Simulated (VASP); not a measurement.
Runs of VASP 6.6.1 on WS2. The cell holds a slab with vacuum, 9 atoms: a = 3.180 Å, b = 3.180 Å, c = 33.625 Å, α = 90.00°, β = 90.00°, γ = 120.00°. 

```csv
task,level,spin,cell,cutoff (eV),dipole correction,gap on the mesh (eV),largest force (eV/Å)
relaxation of cell and atoms,PBE+D3(BJ),off,relaxed,600,-,1.15,0.01
band structure,r2SCAN,off,"P-6m2, 32.23 Å³/atom",520,yes,1.26,0.28
band structure,PBE+D3(BJ),"SOC, no magnetisation","P-6m2, 32.23 Å³/atom",520,yes,-,(a)
band structure,PBE+D3(BJ),off,"P-6m2, 32.23 Å³/atom",520,yes,1.15,-
```

Alike in all rows: potentials or basis VASP PAW PBE potentials, release 64 (S, W_sv); k mesh 12 × 12 × 1; smearing gaussian 0.03 eV.

Problem. Estimate the missing entries.

Solution. (a) 0.03.

Caveats: spin-orbit coupling is left out, which moves the levels of the heavy elements (some runs); the PAW data sets were made with another functional, which shifts forces and pressure a little (some runs).

A k mesh can miss the band edges, and rows without SOC leave out spin-orbit coupling on W.

Time and hardware: 4 timed runs behind this (inputs of 9 atoms) took 2.6 to 19 min of wall time each, on 4 MPI ranks of Intel Xeon 6975P-C (Granite Rapids). The hosts were shared, so the times are rough.
